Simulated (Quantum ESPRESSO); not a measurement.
A run of Quantum ESPRESSO 7.5:

pw.in

```
&CONTROL
  calculation = 'scf'
  prefix = 'pwscf'
  outdir = './tmp'
  pseudo_dir = './pseudo'
  tprnfor = .true.
  disk_io = 'low'
/
&SYSTEM
  ibrav = 0
  celldm(1) = 8
  nat = 5
  ntyp = 2
  ecutwfc = 84
  nbnd = 54
  occupations = 'smearing'
  smearing = 'fd'
  degauss = 0.00073499
/
&ELECTRONS
  conv_thr = 5d-09
  electron_maxstep = 150
  mixing_beta = 0.3
  mixing_mode = 'local-TF'
/
ATOMIC_SPECIES
Ru   101.0700 Ru.upf
Ir   192.2170 Ir.upf
CELL_PARAMETERS alat
  0.6436669578401   0.0000000000000   0.0000000000000
 -0.3218334789196   0.5574319370659   0.0000000000000
  0.0000000000000   0.0000000000000   5.5891946028873
ATOMIC_POSITIONS crystal
Ru     0.6666666700    0.3333333400    0.3169720090
Ir     0.0000000000    0.0000000000    0.4084860045
Ru     0.6666666700    0.3333333400    0.5000000000
Ir     0.0000000000    0.0000000000    0.5915139955
Ru     0.6666666700    0.3333333400    0.6830279910
K_POINTS automatic
11 11 1 0 0 0
```

Contents of pp_density.in:

```
&INPUTPP
  prefix = 'pwscf'
  outdir = './tmp'
  filplot = 'density.dat'
  plot_num = 0
/
&PLOT
  nfile = 1
  filepp(1) = 'density.dat'
  iflag = 3
  output_format = 6
  fileout = 'density.cube'
/
```

File pp_potential.in:

```
&INPUTPP
  prefix = 'pwscf'
  outdir = './tmp'
  filplot = 'potential.dat'
  plot_num = 11
/
&PLOT
  nfile = 1
  filepp(1) = 'potential.dat'
  iflag = 3
  output_format = 6
  fileout = 'potential.cube'
/
```

The input pp_elf.in:

```
&INPUTPP
  prefix = 'pwscf'
  outdir = './tmp'
  filplot = 'elf.dat'
  plot_num = 8
/
&PLOT
  nfile = 1
  filepp(1) = 'elf.dat'
  iflag = 3
  output_format = 6
  fileout = 'elf.cube'
/
```

Potentials or basis: PseudoDojo 0.4.1 SR PBE standard.

Run with:

```bash
$ OMP_NUM_THREADS=1 mpirun -n 2 pw.x -nk 2 -in pw.in > pw.out
$ OMP_NUM_THREADS=1 mpirun -n 1 pp.x -in pp_density.in > pp_density.out
$ OMP_NUM_THREADS=1 mpirun -n 1 pp.x -in pp_potential.in > pp_potential.out
$ OMP_NUM_THREADS=1 mpirun -n 1 pp.x -in pp_elf.in > pp_elf.out
```

Hardware: 2 MPI ranks on Arm Neoverse V1, on a shared host.

**Question.** Estimate the wall time of this run.

**Answer.** Wall time 3.1 min on 2 MPI ranks on Arm Neoverse V1, with other jobs on the host, peak memory 0.58 GiB a rank. Counts: scf iterations 17, k pools 2, bands 54, k points 16, g dense 106473.
